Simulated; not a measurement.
## Deforming AgBr

```xyz
2
Lattice="0.0000 2.8922 2.8922 2.8922 0.0000 2.8922 2.8922 2.8922 0.0000" Properties=species:S:1:pos:R:3 pbc="T T T"
Ag    0.0000    0.0000    0.0000
Br    2.8922    2.8922    2.8922
```

Atoms are numbered in the order listed.

Conventional cell: a = 5.784 Å, b = 5.784 Å, c = 5.784 Å, α = 90.00°, β = 90.00°, γ = 90.00°. Ag (atom 1) has 6 Br at 2.89 Å as nearest neighbours. Br (atom 2) has 6 Ag at 2.89 Å as nearest neighbours.

The cell is the one relaxed in the Materials Project (mp-23231), not relaxed further here; entries there can be hypothetical.

Level of theory: DFT, r2SCAN, all-electron LAPW, scalar-relativistic.

Numerical set-up: a Γ-centred 7×7×7 k mesh, Fermi–Dirac smearing of 0.02 eV, basis error target 1 meV/atom, no spin polarisation.

The unchanged cell is at 0.02 GPa, so energy changes include a term −P ΔV where the volume moves.

Semilocal functionals give too small gaps.

x, y and z are the Cartesian axes of the cell as listed; fractional coordinates follow a strain, and an engineering shear is twice the off-diagonal strain component.

Question: With this change (z strained by -1 % at fixed volume), what becomes of the energy and stress and gap?

Answer: Energy change under 1 meV/atom; stress change (xx, yy, zz, yz, xz, xy) -0.14, -0.14, 0.34, 0.00, 0.00, 0.00 GPa, compression positive; gap on the k mesh 1.37 → 1.32 eV.

Question: With this change (equal xy, yz and zx engineering shear strains of +4 %), what becomes of the energy and stress and gap?

Answer: Energy change +3 meV/atom; stress change (xx, yy, zz, yz, xz, xy) -0.01, -0.01, -0.01, -0.32, -0.32, -0.32 GPa, compression positive; gap on the k mesh 1.37 → 1.33 eV.

Question: With this change (atom 1 (Ag) moved by (0.0000, 0.0000, 0.1200) Å), what becomes of the energy and stress and forces and gap?

Answer: Energy change +4 meV/atom; stress change (xx, yy, zz, yz, xz, xy) 0.00, 0.00, 0.64, 0.00, 0.00, 0.00 GPa, compression positive; change of the force on Ag1 (0.000, 0.000, -0.153) eV/Å; gap on the k mesh 1.37 → 1.38 eV.

Question: What force constant does this one finite step give for Ag1 along its displacement (all its periodic images move with it)?

Answer: k = −ΔF·u/|u|² = 1.27 eV/Å², so the force pulls the atom back.

Run times: 4 timed runs behind this (inputs of 2 atoms) needed 14 to 28 s of wall time each, on one thread of Arm Neoverse N1 (where recorded). Launch command of the longest: `dft run input.yaml --threads 1 --pin off --max-ram 2048MiB --backend cpu --events-out ev --progress --plain --runs-dir out`. Some hosts were shared with other jobs. The program was a development build.
